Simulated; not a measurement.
## How settings move the results for TlI

```
Tl I
1.0
     4.19800    0.00000    0.00000
     0.00000    4.19800    0.00000
     0.00000    0.00000    4.19800
Tl I
1 1
Direct
  0.00000 0.00000 0.00000
  0.50000 0.50000 0.50000
```

Atom numbers follow the list: Tl1, I2.

The cell is COD entry 9008795, as deposited and not checked against the literature; nothing was relaxed.

Spin–orbit coupling is left out, though it moves levels of the heavy atoms by tenths of an eV or more.

The calculation used DFT, PBE, PAW with the program's default frozen-core files, scalar-relativistic.

The runs use a Γ-centred 6×6×6 k mesh, Fermi–Dirac smearing of 0.03 eV, cutoff 420 eV, no spin polarisation. One setting is then changed at a time.

```tsv
k mesh	free energy less the base's (meV/atom)	P (GPa)	gap on the mesh (eV)
6×6×6 (base)	0.0	1.21	1.617
2×2×2	332	?	1.512
3×3×3	13.1	1.18	3.129
4×4×4	?	1.37	1.683
8×8×8	-0.5	1.20	1.663
```

**Question.** Give the missing entry: row "4×4×4", column "free energy less the base's (meV/atom)".

**Answer.** 9.6.

**Question.** Fill in "P (GPa)" for the row "2×2×2".

**Answer.** 4.94.

Time and hardware: 5 timed runs behind this (inputs of 2 atoms) took 2.7 to 13 s of wall time each (median 3.3 s), on one thread of AMD EPYC 7R43 (Zen 3) or Arm Neoverse V1. The hosts were shared with other jobs. The program was a development build.
